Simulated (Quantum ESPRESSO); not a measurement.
**TaRu under changes of volume**

One of the cells (16.122 Å³/atom); the others are scaled copies at fixed shape and fractional positions:

```
Ta Ru
1.0
     1.65412   -2.34161    0.00000
     1.65412    2.34161    0.00000
     0.00000    0.00000    4.16242
Ta Ru
1 1
Direct
  0.50000 0.50000 0.50000
  0.00000 0.00000 0.00000
```

The cell comes from a database or a generator and needn't be the stable form of this composition.

| Quantity | Value |
| --- | --- |
| Program | Quantum ESPRESSO 7.5 |
| Functional | PBEsol |
| Potentials or basis | GBRV 1.5 PBEsol |
| Cutoff | 762 eV |
| Density cutoff | 6095 eV |
| k mesh | 10 × 10 × 7 |
| Occupations | fermi-dirac, width 0.05 eV |
| Spin | no spin polarisation |

| volume (Å³/atom) | energy over the lowest point (meV/atom) | pressure (GPa) |
| --- | --- | --- |
| 15.155 | ? | ? |
| 15.477 | 0.00 | 1.0 |
| 15.800 | 3.48 | -4.3 |
| 16.122 | 17.04 | -9.0 |
| 16.445 | 39.62 | -13.3 |
| 16.767 | 70.27 | -17.0 |
| 17.090 | 108.11 | -20.4 |

**Question.** What does the run at 15.155 Å³/atom give?

**Answer.** Energy over the lowest point 7.80 meV/atom; pressure 6.9 GPa.

Worked out: A Birch-Murnaghan fit of order 3 (a polynomial in V^(-2/3)) to the other rows has its minimum at 15.53 Å³/atom with B0 = V·E''(V) = 265 GPa and B' = 4.5 at fixed shape and positions, which overstates the stiffness. It gives 7.85 meV/atom at 15.155 Å³/atom, against the run's 7.80, and -dE/dV = 6.9 GPa, against 6.9.

Energies are extrapolated to zero smearing.

Time and hardware: 7 timed runs behind this (PBEsol single point; inputs of 2 atoms) took 32 to 43 s of wall time each (median 33 s), on 2 MPI ranks of Arm Neoverse V1. Launch command: `OMP_NUM_THREADS=1 mpirun -n 2 pw.x -nk 2 -in pw.in > pw.out`. The hosts were shared with other jobs, which can slow a run.
